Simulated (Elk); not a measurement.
Core levels of TiNb

```yaml
crystal:
  lattice:
    - [1.64100, -2.31805, 0.00000]
    - [1.64100, 2.31805, 0.00000]
    - [0.00000, 0.00000, 4.64595]
  atoms:
    - { symbol: Ti, position: [0.50000, 0.50000, 0.50000] }
    - { symbol: Nb, position: [0.00000, 0.00000, 0.00000] }
```

Atoms are numbered in the order listed.

The conventional cell has a = 3.282 Å, b = 4.636 Å, c = 4.646 Å, α = 90.00°, β = 90.00°, γ = 90.00°. Around Ti (atom 1) lie 4 Ti at 2.84 Å and 4 Nb at 2.84 Å. Nb (atom 2) is surrounded by 4 Nb at 2.84 Å and 4 Ti at 2.84 Å.

Structure from Materials Project entry mp-1216634 (possibly hypothetical), not relaxed further.

Spin polarisation is left out, and whether a magnetic state lies lower isn't shown here.

Level of theory: DFT, PBE, all-electron APW+lo, Dirac cores, scalar-relativistic bands (Elk 11.2.3 with local patches).

Sampling and basis: a Γ-centred 12×12×7 k mesh, Fermi–Dirac smearing of 0.0544 eV, R·Kmax = 8 on the mean sphere radius, lmax = 10, no spin polarisation; no run of a second program bears this one out, and levels, gaps and moments can depend on Elk's basis and start.

Levels are Kohn–Sham eigenvalues in eV below the Fermi level. Cores are solved by the Dirac equation on point nuclei, without Breit or QED terms; the bands are scalar-relativistic. These are initial-state values: measured binding energies are usually larger (except deep s levels of the heaviest atoms), while splittings and shifts carry over better.

Nb2 (sphere radius 2.47 bohr, 38.94 e inside): 1s 18795.9, 2s 2625.1, 2p1/2 2408.7, 2p3/2 2312.9, 3s 434.57, 3p1/2 353.10, 3p3/2 337.59, 3d3/2 193.78, 3d5/2 190.89

Question: List the core levels of Ti1.

Answer: 1s 4861.9, 2s 530.76, 2p1/2 441.92, 2p3/2 436.15.

Question: What are the spin–orbit splittings of the core shells of Nb2?

Answer: 2p 95.8 eV, 3p 15.5 eV, 3d 2.9 eV.

Shifts from these values (positive: deeper below the Fermi level) under changes of the run:

```
               change  Ti1 1s (eV)  Ti1 2p3/2 (eV)  Nb2 1s (eV)  Nb2 3d5/2 (eV)
    functional revPBE            ?           +0.02            ?           -0.01
volume scaled by 0.95        -0.18           -0.19        -0.18           -0.17
```

Question: What belongs in the row "functional revPBE", column "Ti1 1s (eV)"?

Answer: +0.61.

Question: Fill in "Nb2 1s (eV)" for the row "functional revPBE".

Answer: +0.96.

Time and hardware: 3 timed runs behind this (inputs of 2 atoms) needed 63 s to 2.5 min of wall time each, on one thread of Arm Neoverse V1 (where recorded). Launch command of the longest: `OMP_NUM_THREADS=1 elk`. Some hosts were shared with other jobs.
